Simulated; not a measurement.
**MnGa₄: iterations to self-consistency**

All numbers below come from DFT PBEsol, scalar-relativistic, plane waves, PAW.

```
Mn Ga
1.0
    -2.77186    2.77186    2.77186
     2.77186   -2.77186    2.77186
     2.77186    2.77186   -2.77186
Mn Ga
1 4
Direct
  0.00000 0.00000 0.00000
  0.00000 0.00000 0.50000
  0.00000 0.50000 0.00000
  0.50000 0.00000 0.00000
  0.50000 0.50000 0.50000
```

```
plane-wave cutoff                               : 420 eV
Γ-centred k-mesh                                : 10×10×10
occupation rule                                 : Gaussian smearing, 0.1 eV
list of starting moments (μB, in atom order)    : 0.65 0 0 0 0
check for lower electronic states after the SCF : off
```

Each run starts from superposed atomic densities and uses Broyden mixing with its automatic preconditioner, at most 120 iterations and the default threshold on the density residual; only the length of the Broyden history differs.

| length of the Broyden history | iterations | converged | density residual (eV) at iterations 1, 3, 5 |
| --- | --- | --- | --- |
| 2 | 23 | yes | 42 3.5 0.096 |
| 3 | 23 | yes | 42 3.5 0.09 |
| 5 | 21 | yes | 42 3.5 0.09 |
| 16 | 24 | yes | 42 3.5 0.09 |

Timing: 4 timed runs behind this (PBEsol single point; inputs of 5 atoms) took 89 s to 1.9 min of wall time each, on one thread of Arm Neoverse N1. Launch command: `dft run input.yaml --threads 1 --pin off --max-ram 2560MiB --backend cpu --events-out ev --progress --plain --runs-dir out`. The hosts were shared, and the program was a development build.
